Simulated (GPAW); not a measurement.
# HfPbO3 (Pm-3m) in GPAW: a series of runs

Runs on HfPbO3. Level: PBE. Tasks: optical spectrum.

Everything below comes from runs of GPAW 26.7.0. Logs are shortened: lines on timing, memory, paths and dates and some standing lists are left out, and cuts for length are marked. The log counts tension as positive stress, the text compression.

### 1 Starting point

It takes space group Pm-3m (No. 221, cubic). The conventional cell has a = 4.155 Å, b = 4.155 Å, c = 4.155 Å, α = 90.00°, β = 90.00°, γ = 90.00°. Pb (site symmetry m-3m) is surrounded by 12 O at 2.94 Å. Hf (site symmetry m-3m) is surrounded by 6 O at 2.08 Å. O (site symmetry 4/mmm) is surrounded by 2 Hf at 2.08 Å.

The cell comes from a database or a generator and needn't be the stable form of this composition.

### 2 Optical spectrum, PBE

The input, run.py:

```python
from ase.dft.bandgap import bandgap
from ase.io import read, write
from gpaw import GPAW, PW
from gpaw.response.df import DielectricFunction

atoms = read('HfPbO3.xyz')

calc = GPAW(mode=PW(550),
            xc='PBE',
            kpts={'size': (5, 5, 5), 'gamma': True},
            occupations={'name': 'fermi-dirac', 'width': 0.001},
            nbands=38,
            convergence={'density': 1e-06},
            maxiter=150,
            txt='gpaw.txt')
atoms.calc = calc
energy = atoms.get_potential_energy()
calc.write('gs.gpw')
write('result.traj', atoms)
print(f'Energy: {energy:.6f} eV')
print('Fermi level:', round(calc.get_fermi_level(), 4), 'eV')
print(f'Gap: {bandgap(calc)[0]:.4f} eV, direct: {bandgap(calc, direct=True)[0]:.4f} eV')

dense = calc.fixed_density(kpts={'size': (9, 9, 9), 'gamma': True},
                           nbands=68, convergence={'bands': 62, 'eigenstates': 1e-7},
                           update_fermi_level=True, txt='dense.txt')
dense.write('dense.gpw', mode='all')

df = DielectricFunction('dense.gpw', frequencies={'type': 'nonlinear', 'domega0': 0.05, 'omega2': 10},
                        eta=0.1, ecut=50, nbands=62, eshift=1, intraband=False, txt='df.txt')
for direction in ['x']:
    df.get_dielectric_function(xc='RPA', direction=direction, filename=f'df_{direction}.csv')
    e0, e = df.get_macroscopic_dielectric_constant(xc='RPA', direction=direction)
    print(f'{direction}: static eps {e0:.4f} without, {e:.4f} with local fields')
```

The input, HfPbO3.xyz:

```xyz
5
Lattice="4.1554810000 0.0000000000 0.0000000000 0.0000000000 4.1554810000 0.0000000000 0.0000000000 0.0000000000 4.1554810000" Properties=species:S:1:pos:R:3 pbc="T T T"
Pb     0.0000000000      0.0000000000      0.0000000000
Hf     2.0777405000      2.0777405000      2.0777405000
O      2.0777405000      2.0777405000      0.0000000000
O      2.0777405000      0.0000000000      2.0777405000
O      0.0000000000      2.0777405000      2.0777405000
```

Potentials or basis: GPAW PAW data sets (gpaw-data 1.2.1), pw.

Started as:

```
$ OMP_NUM_THREADS=1 python run.py
```

gpaw.txt:

```text
__  _  _
 | _ |_)|_||  |
 |__||  | ||/\| - 26.7.0

Input parameters:
  mode=PW(ecut=550.0),
  convergence={'density': 1e-06},
  kpts=MonkhorstPack(size=(5, 5, 5), gamma=True),
  maxiter=150,
  nbands=38,
  occupations=Occupations(name='fermi-dirac', width=0.001),
  xc=XC(name='PBE')

Diagonalizing LCAO Hamiltonian
Converting LCAO to pw mode
    .---------.
   /|         |
  / |         |
 *  |         |
 |O |  Hf     |
 |  .---------.
 | /  O      /
 |/    O    /
 Pb--------*

Atoms  # Å, Bohr magnetons
|   | symbol |        x |        y |        z |    initial magnetic moments |
|---|--------|----------|----------|----------|-----------------------------|
| 0 |     Pb | 0.000000 | 0.000000 | 0.000000 | ( 0.0000,  0.0000,  0.0000) |
| 1 |     Hf | 2.077740 | 2.077740 | 2.077740 | ( 0.0000,  0.0000,  0.0000) |
| 2 |      O | 2.077740 | 2.077740 | 0.000000 | ( 0.0000,  0.0000,  0.0000) |
| 3 |      O | 2.077740 | 0.000000 | 2.077740 | ( 0.0000,  0.0000,  0.0000) |
| 4 |      O | 0.000000 | 2.077740 | 2.077740 | ( 0.0000,  0.0000,  0.0000) |

Unit cell  # Å
| periodic |        x |        y |        z |  lengths |    angles |
|----------|----------|----------|----------|----------|-----------|
|      yes | 4.155481 | 0.000000 | 0.000000 | 4.155481 | 90.000000 |
|      yes | 0.000000 | 4.155481 | 0.000000 | 4.155481 | 90.000000 |
|      yes | 0.000000 | 0.000000 | 4.155481 | 4.155481 | 90.000000 |

Number of symmetries: 48
Symmetry operations  # r_c * U_cc + t_c -> r_c
|    | kind |            matrix            |
|----|------|------------------------------|
|  0 |  E   |  1, 0, 0,  0, 1, 0,  0, 0, 1 |
|  1 |  σ   |  1, 0, 0,  0, 1, 0,  0, 0,-1 |
|  2 |  σ   |  1, 0, 0,  0, 0, 1,  0, 1, 0 |
|  3 |  C4  |  1, 0, 0,  0, 0, 1,  0,-1, 0 |
|  4 |  C4  |  1, 0, 0,  0, 0,-1,  0, 1, 0 |
|  5 |  σ   |  1, 0, 0,  0, 0,-1,  0,-1, 0 |
|  6 |  σ   |  1, 0, 0,  0,-1, 0,  0, 0, 1 |
|  7 |  C2  |  1, 0, 0,  0,-1, 0,  0, 0,-1 |
|  8 |  σ   |  0, 1, 0,  1, 0, 0,  0, 0, 1 |
|  9 |  C2  |  0, 1, 0,  1, 0, 0,  0, 0,-1 |
| 10 |  C3  |  0, 1, 0,  0, 0, 1,  1, 0, 0 |
| 11 |  S6  |  0, 1, 0,  0, 0, 1, -1, 0, 0 |
| 12 |  S6  |  0, 1, 0,  0, 0,-1,  1, 0, 0 |
| 13 |  C3  |  0, 1, 0,  0, 0,-1, -1, 0, 0 |
| 14 |  C4  |  0, 1, 0, -1, 0, 0,  0, 0, 1 |
| 15 |  S4  |  0, 1, 0, -1, 0, 0,  0, 0,-1 |
| 16 |  C3  |  0, 0, 1,  1, 0, 0,  0, 1, 0 |
| 17 |  S6  |  0, 0, 1,  1, 0, 0,  0,-1, 0 |
| 18 |  σ   |  0, 0, 1,  0, 1, 0,  1, 0, 0 |
| 19 |  C4  |  0, 0, 1,  0, 1, 0, -1, 0, 0 |
| 20 |  C2  |  0, 0, 1,  0,-1, 0,  1, 0, 0 |
| 21 |  S4  |  0, 0, 1,  0,-1, 0, -1, 0, 0 |
| 22 |  S6  |  0, 0, 1, -1, 0, 0,  0, 1, 0 |
| 23 |  C3  |  0, 0, 1, -1, 0, 0,  0,-1, 0 |
| 24 |  S6  |  0, 0,-1,  1, 0, 0,  0, 1, 0 |
| 25 |  C3  |  0, 0,-1,  1, 0, 0,  0,-1, 0 |
| 26 |  C4  |  0, 0,-1,  0, 1, 0,  1, 0, 0 |
| 27 |  σ   |  0, 0,-1,  0, 1, 0, -1, 0, 0 |
| 28 |  S4  |  0, 0,-1,  0,-1, 0,  1, 0, 0 |
| 29 |  C2  |  0, 0,-1,  0,-1, 0, -1, 0, 0 |
| 30 |  C3  |  0, 0,-1, -1, 0, 0,  0, 1, 0 |
| 31 |  S6  |  0, 0,-1, -1, 0, 0,  0,-1, 0 |
| 32 |  C4  |  0,-1, 0,  1, 0, 0,  0, 0, 1 |
| 33 |  S4  |  0,-1, 0,  1, 0, 0,  0, 0,-1 |
| 34 |  S6  |  0,-1, 0,  0, 0, 1,  1, 0, 0 |
| 35 |  C3  |  0,-1, 0,  0, 0, 1, -1, 0, 0 |
| 36 |  C3  |  0,-1, 0,  0, 0,-1,  1, 0, 0 |
| 37 |  S6  |  0,-1, 0,  0, 0,-1, -1, 0, 0 |
| 38 |  σ   |  0,-1, 0, -1, 0, 0,  0, 0, 1 |
| 39 |  C2  |  0,-1, 0, -1, 0, 0,  0, 0,-1 |
| 40 |  σ   | -1, 0, 0,  0, 1, 0,  0, 0, 1 |
| 41 |  C2  | -1, 0, 0,  0, 1, 0,  0, 0,-1 |
| 42 |  C2  | -1, 0, 0,  0, 0, 1,  0, 1, 0 |
| 43 |  S4  | -1, 0, 0,  0, 0, 1,  0,-1, 0 |
| 44 |  S4  | -1, 0, 0,  0, 0,-1,  0, 1, 0 |
| 45 |  C2  | -1, 0, 0,  0, 0,-1,  0,-1, 0 |
| 46 |  C2  | -1, 0, 0,  0,-1, 0,  0, 0, 1 |
| 47 |  i   | -1, 0, 0,  0,-1, 0,  0, 0,-1 |

BZ-sampling:
  Number of BZ points: 125
  Number of IBZ points: 10

  Monkhorst-Pack size: [5, 5, 5]
  Monkhorst-Pack shift: [0, 0, 0]

K-points  # in reciprocal-cell coordinates
|   |                                coordinates |     weight |
|---|--------------------------------------------|------------|
| 0 | (  0.00000000,   0.00000000,   0.00000000) | 0.00800000 |
| 1 | (  0.20000000,   0.00000000,   0.00000000) | 0.04800000 |
| 2 | (  0.20000000,   0.20000000,   0.00000000) | 0.09600000 |
| 3 | (  0.20000000,   0.20000000,   0.20000000) | 0.06400000 |
| 4 | (  0.40000000,   0.00000000,   0.00000000) | 0.04800000 |
| 5 | (  0.40000000,   0.20000000,   0.00000000) | 0.19200000 |
| 6 | (  0.40000000,   0.20000000,   0.20000000) | 0.19200000 |
| 7 | (  0.40000000,   0.40000000,   0.00000000) | 0.09600000 |
| 8 | (  0.40000000,   0.40000000,   0.20000000) | 0.19200000 |
| 9 | (  0.40000000,   0.40000000,   0.40000000) | 0.06400000 |

Plane wave coefficients: 2121
Cutoff: 550.0 eV

Spin-components: 1 (collinear spins)
Bands:           38
Projectors:      27
Spin-degeneracy: 2
Datatype:        complex128

Parallelization:
  kpt:    1
  domain: 1
  band:   1

Density:
  Valence electrons: 44.0
  Components: 1
  Grid points: [24 24 24]
  Charge: 0.0  # |e|

Potential:
  Grid points: [24 24 24]

species:
  Pb:
    name:    Lead
    Z:       82.0
    valence: 14
    core:    68
    charge:  0.0  # [|e|]
    compensation charges:
      type: gauss
      rc: 0.38  # [Å]
      lmax: 2
    cutoffs:
      filter: 2.36  # [Å]
      core: 2.43  # [Å]
    projectors
    | kind |    occ | energy [eV] | rcut [Å] |
    |------|--------|-------------|----------|
    |   6s |  2.000 |     -11.969 |    1.259 |
    |   6p |  2.000 |      -3.506 |    1.275 |
    |   5d | 10.000 |     -21.211 |    1.217 |
    |    s |        |      15.243 |    1.259 |
    |    p |        |      23.705 |    1.275 |
    |    d |        |       6.001 |    1.217 |

    Using partial waves for Pb as LCAO basis

  Hf:
    name:    Hafnium
    Z:       72.0
    valence: 12
    core:    60
    charge:  0.0  # [|e|]
    compensation charges:
      type: gauss
      rc: 0.41  # [Å]
      lmax: 2
    cutoffs:
      filter: 2.36  # [Å]
      core: 4.02  # [Å]
    projectors
    | kind |    occ | energy [eV] | rcut [Å] |
    |------|--------|-------------|----------|
    |   5s |  2.000 |     -66.831 |    1.397 |
    |   6s |  2.000 |      -5.097 |    1.397 |
    |   5p |  6.000 |     -35.599 |    1.307 |
    |   6p |  0.000 |      -1.401 |    1.307 |
    |   5d |  2.000 |      -2.699 |    1.334 |
    |    d |        |      24.513 |    1.334 |

    Using partial waves for Hf as LCAO basis

  O:
    name:    Oxygen
    Z:       8.0
    valence: 6
    core:    2
    charge:  0.0  # [|e|]
    compensation charges:
      type: gauss
      rc: 0.21  # [Å]
      lmax: 2
    cutoffs:
      filter: 1.17  # [Å]
      core: 0.83  # [Å]
    projectors
    | kind |    occ | energy [eV] | rcut [Å] |
    |------|--------|-------------|----------|
    |   2s |  2.000 |     -23.961 |    0.688 |
    |   2p |  4.000 |      -9.029 |    0.598 |
    |    s |        |       3.251 |    0.688 |
    |    p |        |      18.182 |    0.598 |
    |    d |        |       0.000 |    0.619 |

    Using partial waves for O as LCAO basis

Reference energy: -983283.135543  # eV

eigensolver:
  PPCG
  Converge bands: occupied
  niter=2

density mixing:
  MSR1-Mixer
  Pratt-step length: 0.05
  Maximum mixing coefficient: 0.75
  Old densities: 10
  SVD Regularization: 0.005
  Good broyden scale: 1.0
  Trust region scale: 1.0
  Backstep threshold: 4.0
  History deletion threshold: 6.0
  Fourier metric: weight=20.0, sigma=0.015

occupation numbers:
  Fermi-Dirac:
    width: 0.0010  # eV

poisson solver:
  ecut: 4400.0  # eV

xc functional:
  name: PBE with 2 nearest neighbor stencil

convergence criteria:
- Maximum integral of absolute [dens]ity change: 1e-06 electrons / valence electron
- Maximum [total energy] change in last 3 cyles: 0.0005 eV / valence electron
- Maximum integral of absolute [eigenst]ate change: 4e-08 eV^2 / valence electron
maximum number of iterations: 150

SCF iterations
|iter     | |      energy | eigst |  dens |
|---------|-|-------------|-------|-------|
|iter:   1| |  -45.100417 | -0.04 |       |
|iter:   2| |  -43.273537 | -1.47 | -0.86 |
|iter:   3| |  -38.787620 | -0.84 | -0.92 |
|iter:   4| |  -38.741341 | -2.64 | -1.49 |
|iter:   5| |  -38.734198 | -3.11 | -1.73 |
|iter:   6| |  -38.734743c| -4.80 | -2.60 |
|iter:   7| |  -38.734886c| -5.44 | -3.03 |
|iter:   8| |  -38.734886c| -7.12 | -3.99 |
|iter:   9| |  -38.734887c| -8.06c| -4.45 |
|iter:  10| |  -38.734887c| -8.73c| -5.32 |
|iter:  11| |  -38.734887c| -9.32c| -5.97 |
|iter:  12| |  -38.734887c| -9.95c| -6.70c|

Converged in 12 steps
Energy contributions relative to reference atoms: (reference = -983283.135543)

Energy contributions:
  Kinetic:          47.188551
  Coulomb:         -51.324603
  Zero:              0.093329
  External:          0.000000
  Xc:              -34.692163
  Entropy:          -0.000000
  Spinorbit:         0.000000
  ----------------------------
  Free energy:     -38.734887
  Extrapolated:    -38.734887

dipole moment: (-29.224129, -29.224129, -29.224129)  # |e|*Ang

Fermi level: 6.667
Eigenvalues  # (at kpt = [0.000, 0.000, 0.000])
| band index |      eig [eV] | occ [0-2] |
|------------|---------------|-----------|
|          0 |       -53.648 |     2.000 |
|        ... |               |           |
|         14 |         3.526 |     2.000 |
|         15 |         3.526 |     2.000 |
|         16 |         5.230 |     2.000 |
|         17 |         5.230 |     2.000 |
|         18 |         5.230 |     2.000 |
|         19 |         5.733 |     2.000 |
[... 8 lines left out ...]
|         28 |        14.530 |     0.000 |
|         29 |        14.530 |     0.000 |
|        ... |               |           |
|         37 |        24.141 |     0.000 |

Gap: 2.913 eV
Transition (v -> c):
  (s=0, k=9, n=21, [0.40, 0.40, 0.40]) -> (s=0, k=4, n=22, [0.40, 0.00, 0.00])
Direct/indirect transitions are different
Direct gap: 3.102 eV
Transition at: (s=0, k=4, n=21, [0.40, 0.00, 0.00])
# Writing to gs.gpw (mode='')
```

Wall time 2.4 min (1 thread of Arm Neoverse V2, shared host); peak memory 0.51 GiB.

Results:

* Free energy: -38.7349 eV
* Band gap on the k mesh: 2.91 eV, indirect (least direct gap 3.10 eV)

Dielectric function (mean over the directions given):
```
energy (eV)  real part  imaginary part
       0.25       5.46            0.01
       1.15       5.60            0.03
       2.18       6.04            0.06
       3.17       7.10            0.19
       4.16       8.52            1.98
       5.16       6.85           10.85
       6.15       4.10            7.90
       7.12       1.24            9.36
       8.16      -0.83            6.30
       9.18      -1.50            1.96
      10.06       0.62            1.82
      11.09      -0.06            2.45
      12.08      -0.23            3.06
      13.00       0.44            1.80
      14.10      -0.67            2.96
      15.13      -0.87            1.63
      16.21      -0.10            1.06
      17.36       0.20            0.87
      18.58       0.37            0.54
      19.87       0.67            0.87
```

Caveat: the long-wavelength limit can be off by several per cent where d states take part; independent-particle spectra lack excitons; spin-orbit coupling is left out, which as a rule narrows the gap of such compounds by several tenths of an eV; an odd mesh through Γ misses points on the zone boundary, where band edges often lie.

### 3 Optical spectrum, PBE

run.py, as its differences from that of step 2:

```diff
@@ -29,3 +29,3 @@
 df = DielectricFunction('dense.gpw', frequencies={'type': 'nonlinear', 'domega0': 0.05, 'omega2': 10},
-                        eta=0.1, ecut=50, nbands=62, eshift=1, intraband=False, txt='df.txt')
+                        eta=0.1, ecut=50, nbands=62, eshift=1.5, intraband=False, txt='df.txt')
 for direction in ['x']:
```

HfPbO3.xyz is that of step 2.

Potentials or basis: GPAW PAW data sets (gpaw-data 1.2.1), pw.

Started as:

```
$ OMP_NUM_THREADS=1 python run.py
```

gpaw.txt:

```text
__  _  _
 | _ |_)|_||  |
 |__||  | ||/\| - 26.7.0

Input parameters:
  mode=PW(ecut=550.0),
  convergence={'density': 1e-06},
  kpts=MonkhorstPack(size=(5, 5, 5), gamma=True),
  maxiter=150,
  nbands=38,
  occupations=Occupations(name='fermi-dirac', width=0.001),
  xc=XC(name='PBE')

Diagonalizing LCAO Hamiltonian
Converting LCAO to pw mode
    .---------.
   /|         |
  / |         |
 *  |         |
 |O |  Hf     |
 |  .---------.
 | /  O      /
 |/    O    /
 Pb--------*

Atoms  # Å, Bohr magnetons
|   | symbol |        x |        y |        z |    initial magnetic moments |
[... 222 lines left out ...]
|iter     | |      energy | eigst |  dens |
|---------|-|-------------|-------|-------|
|iter:   1| |  -45.100417 | -0.04 |       |
|iter:   2| |  -43.273537 | -1.47 | -0.86 |
|iter:   3| |  -38.787620 | -0.84 | -0.92 |
|iter:   4| |  -38.741341 | -2.64 | -1.49 |
|iter:   5| |  -38.734198 | -3.11 | -1.73 |
|iter:   6| |  -38.734743c| -4.80 | -2.60 |
|iter:   7| |  -38.734886c| -5.44 | -3.03 |
|iter:   8| |  -38.734886c| -7.12 | -3.99 |
|iter:   9| |  -38.734887c| -8.06c| -4.45 |
|iter:  10| |  -38.734887c| -8.73c| -5.32 |
|iter:  11| |  -38.734887c| -9.32c| -5.97 |
|iter:  12| |  -38.734887c| -9.95c| -6.70c|

Converged in 12 steps
Energy contributions relative to reference atoms: (reference = -983283.135543)

Energy contributions:
  Kinetic:          47.188551
  Coulomb:         -51.324603
  Zero:              0.093329
  External:          0.000000
  Xc:              -34.692163
  Entropy:          -0.000000
  Spinorbit:         0.000000
  ----------------------------
  Free energy:     -38.734887
  Extrapolated:    -38.734887

dipole moment: (-29.224129, -29.224129, -29.224129)  # |e|*Ang

Fermi level: 6.667
Eigenvalues  # (at kpt = [0.000, 0.000, 0.000])
| band index |      eig [eV] | occ [0-2] |
|------------|---------------|-----------|
|          0 |       -53.648 |     2.000 |
|        ... |               |           |
|         14 |         3.526 |     2.000 |
|         15 |         3.526 |     2.000 |
|         16 |         5.230 |     2.000 |
|         17 |         5.230 |     2.000 |
|         18 |         5.230 |     2.000 |
|         19 |         5.733 |     2.000 |
[... 8 lines left out ...]
|         28 |        14.530 |     0.000 |
|         29 |        14.530 |     0.000 |
|        ... |               |           |
|         37 |        24.141 |     0.000 |

Gap: 2.913 eV
Transition (v -> c):
  (s=0, k=9, n=21, [0.40, 0.40, 0.40]) -> (s=0, k=4, n=22, [0.40, 0.00, 0.00])
Direct/indirect transitions are different
Direct gap: 3.102 eV
Transition at: (s=0, k=4, n=21, [0.40, 0.00, 0.00])
# Writing to gs.gpw (mode='')
```

stdout:

```text
Energy: -38.734887 eV
Fermi level: 6.6674 eV
Gap: 2.9135 eV, direct: 3.1017 eV
x: static eps 5.3913 without, 5.1685 with local fields
```

Wall time 2.4 min (1 thread of Arm Neoverse V2, shared host); peak memory 0.51 GiB.

What came out:

* Free energy: -38.7349 eV
* Band gap on the k mesh: 2.91 eV, indirect (least direct gap 3.10 eV)

Dielectric function (mean over the directions given):
| energy (eV) | real part | imaginary part |
| --- | --- | --- |
| 0.25 | 5.17 | 0.00 |
| 0.67 | 5.20 | 0.01 |
| 1.15 | 5.28 | 0.02 |
| 1.66 | 5.40 | 0.03 |
| 2.18 | 5.60 | 0.05 |
| 2.66 | 5.88 | 0.07 |
| 3.17 | 6.29 | 0.10 |
| 3.56 | 6.79 | 0.16 |
| 4.03 | 7.90 | 0.50 |
| 4.51 | 8.33 | 2.60 |
| 5.01 | 9.58 | 2.12 |
| 5.53 | 10.50 | 9.45 |
| 6.07 | 4.86 | 7.00 |
| 6.55 | 4.99 | 7.34 |
| 6.87 | 3.50 | 6.73 |
| 7.38 | 3.63 | 7.78 |
| 7.90 | -0.97 | 6.77 |
| 8.43 | -0.12 | 5.77 |
| 8.89 | -1.61 | 4.88 |
| 9.47 | -2.25 | 2.74 |
| 9.76 | -1.33 | 1.78 |
| 10.26 | 0.35 | 1.50 |
| 10.78 | 0.98 | 1.92 |
| 11.31 | 1.60 | 3.10 |
| 11.85 | 0.85 | 2.19 |
| 12.30 | 1.10 | 2.90 |
| 12.77 | -0.03 | 2.40 |
| 13.24 | 0.23 | 1.87 |
| 13.72 | 0.65 | 1.96 |
| 14.22 | 0.92 | 2.52 |
| 14.73 | -0.57 | 2.37 |
| 15.26 | -0.59 | 2.11 |
| 15.80 | -0.75 | 1.24 |
| 16.21 | -0.25 | 0.98 |
| 16.78 | -0.13 | 1.08 |
| 17.36 | 0.01 | 0.88 |
| 17.96 | 0.20 | 0.91 |
| 18.58 | 0.06 | 0.70 |
| 19.22 | 0.44 | 0.57 |
| 19.87 | 0.70 | 0.61 |

Caveat: the long-wavelength limit can be off by several per cent where d states take part; independent-particle spectra lack excitons; spin-orbit coupling is left out, which as a rule narrows the gap of such compounds by several tenths of an eV; an odd mesh through Γ misses points on the zone boundary, where band edges often lie.

(Continued in part 2 of 2.)
